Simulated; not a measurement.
## Levels of theory for PI₃ (P6_3)

All numbers come from an electronic-structure code. Non-magnetic throughout; all numbers are computed.

The cell is an 8-atom cell of PI₃ (P6_3) from a materials database; cell and atoms were relaxed with r2SCAN+rVV10. Space group P6_3 (No. 173), hexagonal; a = 7.068 Å, c = 7.289 Å in the conventional setting, 39.42 Å³ an atom. P is surrounded by 3 I at 2.48 Å; I is surrounded by 1 P at 2.48 Å.

```
P I
1.0
     7.06814    0.00000    0.00000
    -3.53407    6.12118    0.00000
     0.00000    0.00000    7.28874
P I
2 6
Direct
  0.66667 0.33333 0.64459
  0.33333 0.66667 0.14459
  0.33963 0.31428 0.50047
  0.66037 0.68572 0.00047
  0.31428 0.97464 0.00047
  0.97464 0.66037 0.50047
  0.68572 0.02536 0.50047
  0.02536 0.33963 0.00047
```

Relaxed lattice by functional, symmetry kept:
```json
{"functional": "PBE-D3(BJ)", "k mesh": "6×6×4", "a (Å)": "6.992", "c (Å)": "7.162", "volume (Å³/atom)": "37.90"}
{"functional": "r2SCAN+rVV10", "k mesh": "6×6×4", "a (Å)": "7.068", "c (Å)": "7.289", "volume (Å³/atom)": "39.42"}
```

On this one geometry the levels give:
```csv
level,k mesh,gap (eV),kind,edges,least direct gap (eV)
PBE,6×6×4,1.92,indirect,H–K (0.70) → M–K (0.70),1.93
PBE+SOC,6×6×4,1.73,indirect,K–Γ (0.50) → M–K (0.70),1.74
r2SCAN,6×6×4,2.19,direct,H–K (0.70),2.19
HSE06,3×3×2,2.74,direct,H–K (0.70),2.74
PBE0,3×3×2,3.43,direct,H–K (0.70),3.43
```
PBE: smearing of 0.02 eV; the others have fixed occupations.
Wave cutoffs: 420 eV, 500 eV (r2SCAN).
Points off the special ones are mesh points or PBE's searched band edges, reused at the other levels.

HSE06 gives a direct gap of 2.74 eV at H–K (0.70 of the way from H). Spin-orbit coupling changes the PBE gap by -0.190 eV, to 1.73 eV.

r2SCAN covers 33 % of the step from PBE to HSE06, while HSE06 needs about 4 times r2SCAN's rough cost (on a coarser mesh). Spin-orbit coupling moves the least or the direct gap by up to 0.20 eV, so it has to be included where a tenth of an eV counts. Direct and least gap lie within 0.04 eV at some levels, so the kind of gap isn't settled.

Only the levels marked +SOC include spin-orbit coupling.

Timing: 7 timed runs behind this (inputs of 8 atoms) took 36 s to 3.1 min of wall time each (median 2.4 min), on 4 threads of Arm Neoverse V1. Among them: r2SCAN single point, 36 s; PBE band structure, 39 s; PBE-D3(BJ) relaxation, 82 s; r2SCAN+rVV10 relaxation, 2.4 min; HSE06 single point, 2.9 min; PBE0 single point, 3.1 min. Launch command: `dft run input.yaml --threads 4 --pin off --max-ram 5529MiB --backend cpu --events-out ev --progress --plain --runs-dir out`. This isn't a like-for-like benchmark. The hosts were shared, so the times are rough. The program was a development build.
